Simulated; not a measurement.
Write the native input for the program that does the following.

* Task: single point
* Functional: PBE
* Potentials or basis: built-in PAW
* Cutoff: 420 eV (not typed: the program's choice for these potentials)
* k mesh: 7 × 7 × 4
* Occupations: fermi-dirac, width 0.05 eV
* Spin: no spin polarisation

PbI2:

```
Pb I
1.0
     4.55500    0.00000    0.00000
    -2.27750    3.94475    0.00000
     0.00000    0.00000    6.97700
Pb I
1 2
Direct
  0.01383 0.01044 0.99698
  0.66187 0.32665 0.73518
  0.33792 0.67760 0.26247
```

The cell isn't the ideal one: atoms moved at random, drawn with an rms of 0.05 Å.

One way to write it, as run:

input.yaml

```yaml
crystal:
  lattice:
    - [4.555, 0.0, 0.0]
    - [-2.2775, 3.9447457142, 0.0]
    - [0.0, 0.0, 6.977]
  atoms:
    - { symbol: Pb, position: [0.013833, 0.010443, -0.003022] }
    - { symbol: I, position: [0.661874, 0.326649, 0.735181] }
    - { symbol: I, position: [0.337921, 0.677599, 0.262474] }
hamiltonian:
  xc: pbe
  pseudopotentials: { kind: paw }
kpoints:
  mp_grid: { grid: [7, 7, 4] }
scf:
  occupations: { method: fermi_dirac, width: 0.05 }
output:
  forces: true
  stress: true
  eigenvalues: true
```

Potentials or basis: built-in PAW.

The run is started by

```console
$ dft run input.yaml --threads 2 --pin off --max-ram 5120MiB --backend cpu --events-out ev --progress --plain --runs-dir out
```

It gave:

```json
{
 "Pressure": "2.0 GPa",
 "Largest force": "0.301 eV/Å",
 "Band gap on the k mesh": "2.22 eV, direct"
}
```

Caveat: odd divisions of the mesh miss points on the zone boundary, where band edges often lie, so the gap on the mesh can be too wide; spin-orbit coupling is left out, which as a rule narrows the gap of such compounds by several tenths of an eV.

Run time: 7.4 s on 2 threads of Intel(R) Xeon(R) 6975P-C (Granite Rapids) (shared host), peak memory 0.6 GiB.
